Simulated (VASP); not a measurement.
CaAlF5, 14 atoms in the cell. The structure is monoclinic, space group C2/c (No. 15). The conventional cell has a = 8.627 Å, b = 6.256 Å, c = 7.278 Å, α = 90.00°, β = 115.04°, γ = 90.00°. Ca (site symmetry 2) has 7 F at 2.19 to 2.50 Å as nearest neighbours. Al (site symmetry -1) is surrounded by 6 F at 1.73 to 1.85 Å. F (site symmetry 2) has 2 Al at 1.85 Å as nearest neighbours. F (site symmetry 1) is surrounded by 1 Al at 1.79 Å. Around F (site symmetry 1) lie 1 Al at 1.73 Å. 

| Item | Value |
| --- | --- |
| Program | VASP 6.6.1 |
| Task | single point |
| Functional | PBE |
| Potentials or basis | VASP PAW PBE potentials, release 64 (Ca_sv, Al, F) |
| Cutoff | 520 eV |
| k mesh | 5 × 5 × 4 |
| Occupations | fermi-dirac, width 0.1 eV |
| Spin | no spin polarisation |
| Dipole correction | no |
| Further INCAR settings | ALGO = Fast; EDIFF = 1e-07; NBANDS = 61 |

Potentials or basis: VASP PAW PBE potentials, release 64 (Ca_sv, Al, F).

Command:

```console
$ cat potpaw_PBE.64/Ca_sv/POTCAR potpaw_PBE.64/Al/POTCAR potpaw_PBE.64/F/POTCAR > POTCAR
$ mpirun -np 1 vasp_std > vasp.out
```

Hardware: 1 thread of Intel(R) Xeon(R) Platinum 8259CL CPU @ 2.50GHz (Skylake/Cascade Lake), on a shared host.

Q: How long does it take, and how much memory?

A: Wall time 16 min on 1 thread of Intel(R) Xeon(R) Platinum 8259CL CPU @ 2.50GHz (Skylake/Cascade Lake) (shared host), peak memory 0.46 GiB. Counts: scf iterations 26, k points 33.
